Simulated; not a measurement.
# InTe: stiffness from strained cells, part 2 of 2

How stiff is the crystal, and how unevenly? Runs: reference run (LAPW); at 2 GPa (LAPW). Companion runs by PAW are cited.

DFT PBEsol.

### 3 At 2 GPa, LAPW

Input file input.yaml:

```yaml
crystal:
  lattice:
    - [0.0, 3.04245352526, 3.04245352526]
    - [3.04245352526, 0.0, 3.04245352526]
    - [3.04245352526, 3.04245352526, 0.0]
  atoms:
    - { symbol: In, position: [0.0, 0.0, 0.0] }
    - { symbol: Te, position: [0.5, 0.5, 0.5] }
kpoints:
  mp_grid: { grid: [14, 14, 14] }
scf:
  occupations: { method: fermi_dirac, width: 0.1 }
hamiltonian:
  xc: pbesol
  pseudopotentials: { kind: all_electron, lapw: { basis_error: 0.001 } }
elastic:
  mode: relaxed_ion
  stencil: two_point
  amplitude: 0.005
```

Command:

```bash
> dft run input.yaml --threads 1 --pin off --max-ram 2560MiB --backend cpu --events-out ev --progress --plain --runs-dir out
```

The log of the run:

```text
LAPW: plane waves up to 7.637 Å⁻¹, error target 1.0e-3 eV per atom; small_component_spin mean_spin; In in spheres of 1.491 Å, 21 of its electrons in bands, Dirac shells []; Te in spheres of 1.461 Å, 24 of its electrons in bands, Dirac shells [] (how accurate: hamiltonian.pseudopotentials.lapw.basis_error, Limitations)
Engine: dft
Pseudopotentials: kind: all_electron
Pseudopotential: In, LAPW, valence charge 21, lapw/all_electron/scalar/gaussian/In, Koelling and Harmon's equation, gaussian nucleus
Pseudopotential: Te, LAPW, valence charge 24, lapw/all_electron/scalar/gaussian/Te, Koelling and Harmon's equation, gaussian nucleus
Functional definition: PBEsol
  exchange = pbesol_x
  correlation = pbesol_c
Crystal: 2 atoms, lattice volume = 56.325 Å³
Basis set: ecut = 222.21360887338918 eV, 411 PW (Γ), exchange–correlation at level 2
Bands: 27, of which v1, the nominal top of the filled ones, is band 23 counted from 1 (22 counted from 0)
Symmetry: 48 space group operations
Space group: Fm-3m (ITA 225), of the structure as read, at distance tolerance 3.8e-5 Å
k-points: 104 of 2744
Non-local potential: In, projectors of the file, none
Non-local potential: Te, projectors of the file, none
Initial density: superposition of atomic densities (chi_scale 0.1, normalization cell, long waves kept (reshape's long-wave potential 0.00 eV rms))
Initial wavefunctions: plane waves of lowest kinetic energy (no species holds an atomic orbital)
Functional: x = pbesol(κ = 0.804, μ = 0.12345679012345678), c = pbesol(β = 0.046)
iter 1 solved again at ethr=3.14e-4 eV; its pass at ethr=1.00e-1 eV (dr2=1.41e-1 eV) is discarded
SCF iter   1: F=—  HF=-344780.139508 eV  |F-HF|=—  |Δ(HF+E_count)|=         —  Δρ=1.23e-2  dr2=1.42e-1  ethr=3.14e-4  ⟨swp⟩=3.0  Hψ=18276  notcnv=0
preconditioner: auto → Kerker (q_TF=auto, 2.628 Å⁻¹)  [metal: Δε(μ)=0.021 eV  Ē_g=14.150 eV  σ=0.100 eV  W_gap=0.05  n_scr=14 (ndim 8)  ℏωp=21.6 eV  f_vac=0.017  D(μ)=0.98/eV (n_scr^D=0)]
SCF iter   2: F=—  HF=-344780.091412 eV  |F-HF|=—  |Δ(HF+E_count)|=   4.81e-2  Δρ=7.79e-3  dr2=5.80e-2  ethr=3.14e-4  ⟨swp⟩=2.0  Hψ=8216  notcnv=0
SCF iter   3: F=—  HF=-344780.083172 eV  |F-HF|=—  |Δ(HF+E_count)|=   8.24e-3  Δρ=4.23e-3  dr2=1.95e-2  ethr=1.29e-4  ⟨swp⟩=2.0  Hψ=8209  notcnv=0
SCF iter   4: F=—  HF=-344780.080129 eV  |F-HF|=—  |Δ(HF+E_count)|=   3.04e-3  Δρ=1.52e-3  dr2=2.65e-3  ethr=4.33e-5  ⟨swp⟩=2.0  Hψ=8216  notcnv=0
iter 5 solved again at ethr=3.17e-7 eV; its pass at ethr=5.89e-6 eV (dr2=1.43e-4 eV) is discarded
SCF iter   5: F=—  HF=-344780.080290 eV  |F-HF|=—  |Δ(HF+E_count)|=   1.60e-4  Δρ=3.91e-4  dr2=1.43e-4  ethr=3.17e-7  ⟨swp⟩=2.0  Hψ=14024  notcnv=0
SCF iter   6: F=—  HF=-344780.080220 eV  |F-HF|=—  |Δ(HF+E_count)|=   6.94e-5  Δρ=2.40e-4  dr2=2.93e-5  ethr=3.17e-7  ⟨swp⟩=2.0  Hψ=8208  notcnv=0
SCF iter   7: F=—  HF=-344780.080236 eV  |F-HF|=—  |Δ(HF+E_count)|=   1.53e-5  Δρ=6.41e-5  dr2=2.67e-6  ethr=6.50e-8  ⟨swp⟩=2.9  Hψ=8431  notcnv=0
SCF iter   8: F=—  HF=-344780.080237 eV  |F-HF|=—  |Δ(HF+E_count)|=   1.02e-6  Δρ=1.39e-5  dr2=1.61e-7  ethr=5.93e-9  ⟨swp⟩=3.0  Hψ=8520  notcnv=0
SCF iter   9: F=—  HF=-344780.080237 eV  |F-HF|=—  |Δ(HF+E_count)|=   5.01e-9  Δρ=5.21e-6  dr2=2.73e-8  ethr=3.57e-10  ⟨swp⟩=2.0  Hψ=8209  notcnv=0
SCF iter  10: F=—  HF=-344780.080237 eV  |F-HF|=—  |Δ(HF+E_count)|=   2.10e-9  Δρ=1.57e-6  dr2=2.44e-9  ethr=6.08e-11  ⟨swp⟩=2.0  Hψ=8208  notcnv=0
SCF iter  11: F=—  HF=-344780.080237 eV  |F-HF|=—  |Δ(HF+E_count)|=  2.33e-10  Δρ=4.29e-7  dr2=1.58e-10  ethr=5.42e-12  ⟨swp⟩=2.0  Hψ=8208  notcnv=0
SCF iter  12: F=—  HF=-344780.080237 eV  |F-HF|=—  |Δ(HF+E_count)|=  1.75e-10  Δρ=1.95e-7  dr2=2.36e-11  ethr=2.57e-12 (applied; sched 1.00e-12)  ⟨swp⟩=2.0  Hψ=8208  notcnv=0
SCF iter  13: F=—  HF=-344780.080237 eV  |F-HF|=—  |Δ(HF+E_count)|=  2.91e-10  Δρ=5.02e-8  dr2=2.05e-12  ethr=2.57e-12 (applied; sched 1.00e-12)  ⟨swp⟩=2.0  Hψ=8208  notcnv=0
SCF iter  14: F=—  HF=-344780.080237 eV  |F-HF|=—  |Δ(HF+E_count)|=  8.15e-10  Δρ=1.59e-8  dr2=1.30e-13  ethr=2.57e-12 (applied; sched 1.00e-12)  ⟨swp⟩=2.0  Hψ=8208  notcnv=0
SCF iter  15: F=-344780.080237 eV  HF=-344780.080237 eV  |F-HF|=1.16e-10  |Δ(HF+E_count)|=  8.73e-10  Δρ=8.17e-9  dr2=2.05e-14  ethr=2.57e-12 (applied; sched 1.00e-12)  ⟨swp⟩=2.0  Hψ=8208  notcnv=0
SCF 1 converged in 15 iterations: F = -344780.080237 eV  dr2 = 2.05e-14
Crystal: 2 atoms, lattice volume = 56.043 Å³
Basis set: ecut = 222.95742098314366 eV, 411 PW (Γ), exchange–correlation at level 2
Symmetry: 16 space group operations
k-points: 244 of 2744
Initial density: handed on by an earlier stage of this run
Initial wavefunctions: plane waves of lowest kinetic energy (no species holds an atomic orbital; no wavefunctions were taken with the density)
iter 1 solved again at ethr=7.53e-8 eV; its pass at ethr=1.00e-1 eV (dr2=3.39e-5 eV) is discarded
SCF iter   1: F=—  HF=-344780.076241 eV  |F-HF|=—  |Δ(HF+E_count)|=         —  Δρ=2.04e-4  dr2=2.77e-5  ethr=7.53e-8  ⟨swp⟩=5.4  Hψ=56741  notcnv=0
preconditioner: auto → Kerker (q_TF=auto, 2.630 Å⁻¹)  [metal: Δε(μ)=0.018 eV  Ē_g=14.473 eV  σ=0.100 eV  W_gap=0.05  n_scr=14 (ndim 8)  ℏωp=21.6 eV  f_vac=0.039  D(μ)=0.93/eV (n_scr^D=0)]
SCF iter   2: F=—  HF=-344780.076238 eV  |F-HF|=—  |Δ(HF+E_count)|=   3.29e-6  Δρ=1.40e-4  dr2=1.39e-5  ethr=6.16e-8  ⟨swp⟩=2.0  Hψ=19261  notcnv=0
iter 3 solved again at ethr=2.55e-9 eV; its pass at ethr=3.09e-8 eV (dr2=1.15e-6 eV) is discarded
SCF iter   3: F=—  HF=-344780.076235 eV  |F-HF|=—  |Δ(HF+E_count)|=   2.44e-6  Δρ=3.48e-5  dr2=1.14e-6  ethr=2.55e-9  ⟨swp⟩=2.0  Hψ=32912  notcnv=0
SCF iter   4: F=—  HF=-344780.076235 eV  |F-HF|=—  |Δ(HF+E_count)|=   4.56e-8  Δρ=8.61e-6  dr2=7.70e-8  ethr=2.54e-9  ⟨swp⟩=2.3  Hψ=19331  notcnv=0
SCF iter   5: F=—  HF=-344780.076235 eV  |F-HF|=—  |Δ(HF+E_count)|=   9.66e-8  Δρ=5.22e-6  dr2=2.35e-8  ethr=1.71e-10  ⟨swp⟩=2.0  Hψ=19265  notcnv=0
SCF iter   6: F=—  HF=-344780.076235 eV  |F-HF|=—  |Δ(HF+E_count)|=   6.11e-9  Δρ=2.55e-6  dr2=6.62e-9  ethr=5.21e-11  ⟨swp⟩=2.0  Hψ=19261  notcnv=0
SCF iter   7: F=—  HF=-344780.076235 eV  |F-HF|=—  |Δ(HF+E_count)|=   1.80e-9  Δρ=9.16e-7  dr2=7.68e-10  ethr=1.47e-11  ⟨swp⟩=2.0  Hψ=19261  notcnv=0
SCF iter   8: F=—  HF=-344780.076235 eV  |F-HF|=—  |Δ(HF+E_count)|=  1.75e-10  Δρ=3.55e-7  dr2=8.59e-11  ethr=2.60e-12 (applied; sched 1.71e-12)  ⟨swp⟩=2.0  Hψ=19262  notcnv=0
SCF iter   9: F=—  HF=-344780.076235 eV  |F-HF|=—  |Δ(HF+E_count)|=  5.82e-11  Δρ=8.74e-8  dr2=7.52e-12  ethr=2.57e-12 (applied; sched 1.00e-12)  ⟨swp⟩=2.0  Hψ=19261  notcnv=0
SCF iter  10: F=—  HF=-344780.076235 eV  |F-HF|=—  |Δ(HF+E_count)|=  2.91e-10  Δρ=3.54e-8  dr2=9.35e-13  ethr=2.57e-12 (applied; sched 1.00e-12)  ⟨swp⟩=2.0  Hψ=19261  notcnv=0
SCF iter  11: F=-344780.076235 eV  HF=-344780.076235 eV  |F-HF|=2.33e-10  |Δ(HF+E_count)|=  1.75e-10  Δρ=1.06e-8  dr2=5.97e-14  ethr=2.57e-12 (applied; sched 1.00e-12)  ⟨swp⟩=2.0  Hψ=19261  notcnv=0
SCF 2 converged in 11 iterations: F = -344780.076235 eV  dr2 = 5.97e-14
Crystal: 2 atoms, lattice volume = 56.607 Å³
Basis set: ecut = 221.4759694896221 eV, 411 PW (Γ), exchange–correlation at level 2
iter 1 solved again at ethr=8.49e-8 eV; its pass at ethr=1.00e-1 eV (dr2=3.82e-5 eV) is discarded
SCF iter   1: F=—  HF=-344780.083337 eV  |F-HF|=—  |Δ(HF+E_count)|=         —  Δρ=2.04e-4  dr2=2.81e-5  ethr=8.49e-8  ⟨swp⟩=5.3  Hψ=56556  notcnv=0
preconditioner: auto → Kerker (q_TF=auto, 2.626 Å⁻¹)  [metal: Δε(μ)=0.012 eV  Ē_g=14.427 eV  σ=0.100 eV  W_gap=0.03  n_scr=14 (ndim 8)  ℏωp=21.5 eV  f_vac=0.039  D(μ)=0.94/eV (n_scr^D=0)]
SCF iter   2: F=—  HF=-344780.083333 eV  |F-HF|=—  |Δ(HF+E_count)|=   3.35e-6  Δρ=1.39e-4  dr2=1.41e-5  ethr=6.25e-8  ⟨swp⟩=2.0  Hψ=19262  notcnv=0
iter 3 solved again at ethr=2.82e-9 eV; its pass at ethr=3.12e-8 eV (dr2=1.27e-6 eV) is discarded
SCF iter   3: F=—  HF=-344780.083331 eV  |F-HF|=—  |Δ(HF+E_count)|=   2.33e-6  Δρ=3.64e-5  dr2=1.27e-6  ethr=2.82e-9  ⟨swp⟩=2.0  Hψ=32912  notcnv=0
SCF iter   4: F=—  HF=-344780.083331 eV  |F-HF|=—  |Δ(HF+E_count)|=   1.10e-7  Δρ=7.73e-6  dr2=5.77e-8  ethr=2.81e-9  ⟨swp⟩=2.3  Hψ=19336  notcnv=0
SCF iter   5: F=—  HF=-344780.083331 eV  |F-HF|=—  |Δ(HF+E_count)|=   3.14e-8  Δρ=4.79e-6  dr2=2.22e-8  ethr=1.28e-10  ⟨swp⟩=2.1  Hψ=19277  notcnv=0
SCF iter   6: F=—  HF=-344780.083331 eV  |F-HF|=—  |Δ(HF+E_count)|=  2.91e-10  Δρ=2.14e-6  dr2=4.40e-9  ethr=4.93e-11  ⟨swp⟩=2.0  Hψ=19262  notcnv=0
SCF iter   7: F=—  HF=-344780.083331 eV  |F-HF|=—  |Δ(HF+E_count)|=   1.28e-9  Δρ=6.75e-7  dr2=4.90e-10  ethr=9.77e-12  ⟨swp⟩=2.3  Hψ=19352  notcnv=0
SCF iter   8: F=—  HF=-344780.083331 eV  |F-HF|=—  |Δ(HF+E_count)|=  6.98e-10  Δρ=3.59e-7  dr2=8.01e-11  ethr=2.57e-12 (applied; sched 1.09e-12)  ⟨swp⟩=2.0  Hψ=19262  notcnv=0
SCF iter   9: F=—  HF=-344780.083331 eV  |F-HF|=—  |Δ(HF+E_count)|=  3.49e-10  Δρ=8.42e-8  dr2=7.21e-12  ethr=2.57e-12 (applied; sched 1.00e-12)  ⟨swp⟩=2.0  Hψ=19262  notcnv=0
SCF iter  10: F=—  HF=-344780.083331 eV  |F-HF|=—  |Δ(HF+E_count)|=  1.16e-10  Δρ=3.53e-8  dr2=8.45e-13  ethr=2.57e-12 (applied; sched 1.00e-12)  ⟨swp⟩=2.0  Hψ=19262  notcnv=0
SCF iter  11: F=-344780.083331 eV  HF=-344780.083331 eV  |F-HF|=5.82e-11  |Δ(HF+E_count)|=  5.82e-11  Δρ=6.71e-9  dr2=2.41e-14  ethr=2.57e-12 (applied; sched 1.00e-12)  ⟨swp⟩=2.0  Hψ=19262  notcnv=0
SCF 3 converged in 11 iterations: F = -344780.083331 eV  dr2 = 2.41e-14
Basis set: ecut = 222.21453476824857 eV, 411 PW (Γ), exchange–correlation at level 2
Symmetry: 8 space group operations
k-points: 428 of 2744
iter 1 solved again at ethr=2.90e-8 eV; its pass at ethr=1.00e-1 eV (dr2=1.31e-5 eV) is discarded
SCF iter   1: F=—  HF=-344780.080191 eV  |F-HF|=—  |Δ(HF+E_count)|=         —  Δρ=6.54e-5  dr2=4.00e-6  ethr=2.90e-8  ⟨swp⟩=5.8  Hψ=102167  notcnv=0
preconditioner: auto → Kerker (q_TF=auto, 2.628 Å⁻¹)  [metal: Δε(μ)=0.003 eV  Ē_g=14.450 eV  σ=0.100 eV  W_gap=0.01  n_scr=14 (ndim 8)  ℏωp=21.6 eV  f_vac=0.039  D(μ)=0.94/eV (n_scr^D=0)]
SCF iter   2: F=—  HF=-344780.080190 eV  |F-HF|=—  |Δ(HF+E_count)|=   6.97e-7  Δρ=4.43e-5  dr2=2.02e-6  ethr=8.89e-9  ⟨swp⟩=2.0  Hψ=33784  notcnv=0
SCF iter   3: F=—  HF=-344780.080189 eV  |F-HF|=—  |Δ(HF+E_count)|=   4.72e-7  Δρ=1.37e-5  dr2=2.52e-7  ethr=4.48e-9  ⟨swp⟩=2.9  Hψ=34396  notcnv=0
iter 4 solved again at ethr=1.75e-11 eV; its pass at ethr=5.59e-10 eV (dr2=7.87e-9 eV) is discarded
SCF iter   4: F=—  HF=-344780.080189 eV  |F-HF|=—  |Δ(HF+E_count)|=   4.46e-8  Δρ=3.38e-6  dr2=7.88e-9  ethr=1.75e-11  ⟨swp⟩=2.0  Hψ=58650  notcnv=0
SCF iter   5: F=—  HF=-344780.080189 eV  |F-HF|=—  |Δ(HF+E_count)|=  2.33e-10  Δρ=1.94e-6  dr2=2.29e-9  ethr=1.75e-11  ⟨swp⟩=2.0  Hψ=33785  notcnv=0
SCF iter   6: F=—  HF=-344780.080189 eV  |F-HF|=—  |Δ(HF+E_count)|=  6.40e-10  Δρ=9.09e-7  dr2=5.08e-10  ethr=5.10e-12  ⟨swp⟩=2.2  Hψ=33874  notcnv=0
SCF iter   7: F=—  HF=-344780.080189 eV  |F-HF|=—  |Δ(HF+E_count)|=  6.40e-10  Δρ=2.66e-7  dr2=4.74e-11  ethr=2.63e-12 (applied; sched 1.13e-12)  ⟨swp⟩=2.0  Hψ=33802  notcnv=0
SCF iter   8: F=—  HF=-344780.080189 eV  |F-HF|=—  |Δ(HF+E_count)|=    0.00e0  Δρ=7.22e-8  dr2=2.15e-12  ethr=2.57e-12 (applied; sched 1.00e-12)  ⟨swp⟩=2.0  Hψ=33784  notcnv=0
SCF iter   9: F=—  HF=-344780.080189 eV  |F-HF|=—  |Δ(HF+E_count)|=  1.16e-10  Δρ=2.26e-8  dr2=2.18e-13  ethr=2.57e-12 (applied; sched 1.00e-12)  ⟨swp⟩=2.0  Hψ=33784  notcnv=0
SCF iter  10: F=-344780.080189 eV  HF=-344780.080189 eV  |F-HF|=2.91e-10  |Δ(HF+E_count)|=    0.00e0  Δρ=3.48e-9  dr2=5.41e-15  ethr=2.57e-12 (applied; sched 1.00e-12)  ⟨swp⟩=2.0  Hψ=33784  notcnv=0
SCF 4 converged in 10 iterations: F = -344780.080189 eV  dr2 = 5.41e-15
iter 1 solved again at ethr=2.72e-8 eV; its pass at ethr=1.00e-1 eV (dr2=1.22e-5 eV) is discarded
SCF iter   1: F=—  HF=-344780.080191 eV  |F-HF|=—  |Δ(HF+E_count)|=         —  Δρ=6.54e-5  dr2=4.00e-6  ethr=2.72e-8  ⟨swp⟩=5.8  Hψ=102459  notcnv=0
SCF iter   2: F=—  HF=-344780.080190 eV  |F-HF|=—  |Δ(HF+E_count)|=   6.98e-7  Δρ=4.43e-5  dr2=2.02e-6  ethr=8.89e-9  ⟨swp⟩=2.0  Hψ=33784  notcnv=0
SCF iter   3: F=—  HF=-344780.080189 eV  |F-HF|=—  |Δ(HF+E_count)|=   4.72e-7  Δρ=1.37e-5  dr2=2.52e-7  ethr=4.48e-9  ⟨swp⟩=2.9  Hψ=34400  notcnv=0
iter 4 solved again at ethr=1.74e-11 eV; its pass at ethr=5.59e-10 eV (dr2=7.83e-9 eV) is discarded
SCF iter   4: F=—  HF=-344780.080189 eV  |F-HF|=—  |Δ(HF+E_count)|=   4.55e-8  Δρ=3.38e-6  dr2=7.84e-9  ethr=1.74e-11  ⟨swp⟩=2.0  Hψ=58651  notcnv=0
SCF iter   5: F=—  HF=-344780.080189 eV  |F-HF|=—  |Δ(HF+E_count)|=  9.90e-10  Δρ=1.83e-6  dr2=2.09e-9  ethr=1.74e-11  ⟨swp⟩=2.0  Hψ=33794  notcnv=0
SCF iter   6: F=—  HF=-344780.080189 eV  |F-HF|=—  |Δ(HF+E_count)|=   1.16e-9  Δρ=8.06e-7  dr2=3.89e-10  ethr=4.64e-12  ⟨swp⟩=2.4  Hψ=34005  notcnv=0
SCF iter   7: F=—  HF=-344780.080189 eV  |F-HF|=—  |Δ(HF+E_count)|=  3.49e-10  Δρ=2.14e-7  dr2=3.07e-11  ethr=2.60e-12 (applied; sched 1.00e-12)  ⟨swp⟩=2.0  Hψ=33786  notcnv=0
SCF iter   8: F=—  HF=-344780.080189 eV  |F-HF|=—  |Δ(HF+E_count)|=  1.16e-10  Δρ=7.75e-8  dr2=2.11e-12  ethr=2.57e-12 (applied; sched 1.00e-12)  ⟨swp⟩=2.0  Hψ=33784  notcnv=0
SCF iter   9: F=—  HF=-344780.080189 eV  |F-HF|=—  |Δ(HF+E_count)|=  3.49e-10  Δρ=1.48e-8  dr2=1.06e-13  ethr=2.57e-12 (applied; sched 1.00e-12)  ⟨swp⟩=2.0  Hψ=33784  notcnv=0
SCF iter  10: F=-344780.080189 eV  HF=-344780.080189 eV  |F-HF|=1.16e-10  |Δ(HF+E_count)|=  1.75e-10  Δρ=3.48e-9  dr2=5.06e-15  ethr=2.57e-12 (applied; sched 1.00e-12)  ⟨swp⟩=2.0  Hψ=33784  notcnv=0
SCF 5 converged in 10 iterations: F = -344780.080189 eV  dr2 = 5.06e-15
SCF converged after 15 iterations
Free energy (F): -344780.080237 eV
Harris-Foulkes:  -344780.080237 eV  (|F-HF|=1.16e-10)
Internal energy: -344780.050243 eV  (E = F + TS)
E sigma→0 (E₀):  -344780.065240 eV
Entropy (-TS):   -0.029993 eV (-14.997 meV/atom)
Fermi energy:    13.063568 eV
--- Per-component energies (eV) ---
  E_band       = -1628.981574
  E_kinetic    = 363057.310803
  E_xc         = -8992.169110
  E_electrostatic = -698845.191936  (all electrons and nuclei)
  E_smearing   = -0.029993  (= −TS)
  E_closure    = 0.000000  (closes the sum)
  E_atoms      = -344773.028487  (free atoms, spherical and without spin; not in F)
  Σ components = -344780.080237   (vs F -344780.080237, Δ=0.00e0)
  Basis errors (estimates in eV, not in F): energy 3.4e-4 per atom: plane waves 3.3e-4 (1.8e-4 summed), levels above the bands 2.0e-26, relativity 1.7e-8, radial functions 9.2e-6, core shells 1.9e-8; eigenvalues (radial functions only) 4.1e-7; not estimated: angular momenta, meshes, grids; target (lapw.basis_error) 1.0e-3; muffin-tin radii In 1.491 Å, Te 1.461 Å
--- Forces (eV/Å), atoms counted from 1 ---
  atom   1  In    -0.00000000     0.00000000    -0.00000000
  atom   2  Te     0.00000000     0.00000000    -0.00000000
  max |Σ_I F_I| component: 4.63e-30 eV/Å
--- Stress (GPa, compression-positive) ---
        2.011023      -0.000000      -0.000000
       -0.000000       2.011023       0.000000
       -0.000000       0.000000       2.011023
  P = ⅓ Tr σ = 2.0110 GPa (20.110 kbar)
--- Band table (eV; the first three rows and the last of 104) ---
  k-point 0: bands = ["-146.4452", "-102.3967", "-96.5494", "-96.5494", "-96.5494", "-60.9219", "-60.9219", "-60.9219", "-23.9984", "-23.9984", "-23.9935", "-23.9935", "-23.9935", "-1.6232", "-1.6232", "-1.5960", "-1.5960", "-1.5960", "0.1519", "10.9609", "11.3684", "11.3684", "11.3684", "18.4445", "18.4445", "18.4445", "18.5730"]
  k-point 1: bands = ["-146.4452", "-102.3967", "-96.5494", "-96.5494", "-96.5494", "-60.9219", "-60.9219", "-60.9219", "-23.9983", "-23.9983", "-23.9935", "-23.9934", "-23.9934", "-1.6248", "-1.6248", "-1.5960", "-1.5947", "-1.5947", "0.1973", "10.1388", "11.3754", "11.3754", "12.1251", "17.8650", "18.0247", "18.0247", "18.7052"]
  k-point 2: bands = ["-146.4452", "-102.3967", "-96.5494", "-96.5494", "-96.5494", "-60.9219", "-60.9219", "-60.9219", "-23.9983", "-23.9983", "-23.9934", "-23.9933", "-23.9933", "-1.6299", "-1.6299", "-1.5963", "-1.5908", "-1.5908", "0.3308", "9.1333", "11.3977", "11.3977", "12.9201", "17.1584", "17.3046", "17.3046", "18.6643"]
  k-point 103: bands = ["-146.4452", "-102.3967", "-96.5494", "-96.5494", "-96.5494", "-60.9220", "-60.9220", "-60.9220", "-23.9986", "-23.9976", "-23.9930", "-23.9924", "-23.9914", "-1.8012", "-1.6329", "-1.5926", "-1.5767", "-1.5464", "2.1175", "7.4318", "8.1749", "8.6163", "13.1607", "15.9718", "17.7271", "18.9461", "21.0829"]
--- Elastic constants: 2 strain directions × 2 members + reference (group order 48) ---
  dense FFT box of the reference and of every strained cell: 24×24×24
  strains applied: 11, 23; error gains: componentwise 1.00 (the most a stress slope's error grows in a printed constant), spectral 1.73 (1 for all six strains in a standard setting)
  C = ∂σ_k/∂η_j (tension-positive GPa; Voigt order 11 22 33 23 13 12):
       103.275     34.486     34.486     -0.000     -0.000      0.000
        34.486    103.275     34.486      0.000      0.000     -0.000
        34.486     34.486    103.275      0.000      0.000     -0.000
        -0.000      0.000      0.000      9.738      0.000     -0.000
        -0.000     -0.000      0.000      0.000      9.738      0.000
         0.000     -0.000      0.000     -0.000     -0.000      9.738
  reference stress σ⁰ (GPa):     -2.011     -2.011     -2.011     -0.000      0.000      0.000
  no Pulay correction (none for the plane-wave cutoff is built on LAPW): the batch's stresses and constants are at fixed plane waves
  C* (energy form; C + prestress term) asymmetry max|C*_kj − C*_jk| = 7.105e-15 GPa — a small one proves nothing (zero by symmetry where the batch's group is 432, −43m or m−3m); a large one is finite-difference/SCF noise where every solve meets its electron count
  moduli (Voigt/Reuss/Hill, GPa): K = 57.42/57.42/57.42   G = 19.60/13.65/16.63   E = 45.49   ν = 0.368
  mechanically stable: yes (min eigenvalue of sym C = 9.74 GPa)
  where every solve meets its electron count the energy-path curvature estimates C_jj along a normal strain and C_jj − ¼(σ⁰_aa + σ⁰_bb) along a shear (ab), closely only under elastic.basis: deformed
  strain η (Voigt 11):  stress-route row diagonal C_11 = 103.27 GPa, energy-path curvature d²(F+E_count)/dδ²/Ω₀ = 103.22 GPa
         δ    σ_11 (GPa)             F (eV)   n_scf  n_hpsi   n_pw
    -5.000e-3      -2.5495     -344780.0762352      11  266173    444   relax 0 steps, max|allowed force component| 1.58e-30 eV/Å
     5.000e-3      -1.5168     -344780.0833309      11  266099    444   relax 0 steps, max|allowed force component| 1.38e-30 eV/Å
  strain η (Voigt 23):  stress-route row diagonal C_44 = 9.74 GPa, energy-path curvature d²(F+E_count)/dδ²/Ω₀ = 10.74 GPa
         δ    σ_23 (GPa)             F (eV)   n_scf  n_hpsi   n_pw
    -5.000e-3      -0.0487     -344780.0801894      10  437266    444   relax 0 steps, max|allowed force component| 2.59e-29 eV/Å
     5.000e-3       0.0487     -344780.0801894      10  437669    444   relax 0 steps, max|allowed force component| 1.77e-30 eV/Å
```

Wall time 4.7 min (1 thread of Intel Xeon Platinum 8488C (Sapphire Rapids), shared host); peak memory 1.5 GiB.

C in GPa (Voigt order xx, yy, zz, yz, xz, xy):

```
103.3  34.5  34.5   0.0   0.0   0.0
 34.5 103.3  34.5   0.0   0.0   0.0
 34.5  34.5 103.3   0.0   0.0   0.0
  0.0   0.0   0.0   9.7   0.0   0.0
  0.0   0.0   0.0   0.0   9.7   0.0
  0.0   0.0   0.0   0.0   0.0   9.7
```

### 4 Side by side

PAW rows come from companion runs at the same settings.

| run | C11 | C12 | C44 | K | G | E | Poisson ratio |
| --- | --- | --- | --- | --- | --- | --- | --- |
| ions relaxed, LAPW | 81.4 | 31.0 | 10.5 | 47.8 | 15.0 | 40.8 | 0.358 |
| at 2 GPa, LAPW | 103.3 | 34.5 | 9.7 | 57.4 | 16.6 | 45.5 | 0.368 |
| ions relaxed, PAW | 81.4 | 30.9 | 10.5 | 47.8 | 15.0 | 40.8 | 0.358 |
| at 2 GPa, PAW | 103.2 | 34.5 | 9.7 | 57.4 | 16.6 | 45.4 | 0.368 |

Constants and moduli in GPa; K, G and E are Hill averages.

### 5 Results

This closing draws on all 2 parts.

| quantity | value |
| --- | --- |
| C11 (LAPW) | 81 GPa |
| C12 (LAPW) | 31 GPa |
| C44 (LAPW) | 10 GPa |
| bulk, shear and Young's modulus | 48, 15, 41 GPa |
| Debye temperature from sound speeds | 158 K |
| universal anisotropy index | 0.98 |

All eigenvalues are positive, so the crystal is mechanically stable; by LAPW K = 48 and G = 15 GPa, K/G = 3.18, on the ductile side of Pugh's rough line at 1.75, which was drawn for metals. Young's modulus runs from 29 to 64 GPa with direction. PAW's constants lie within 0.1 GPa of LAPW's. At 2 GPa K rises to 57 GPa. Cautions: responses of metals move with mesh and smearing.
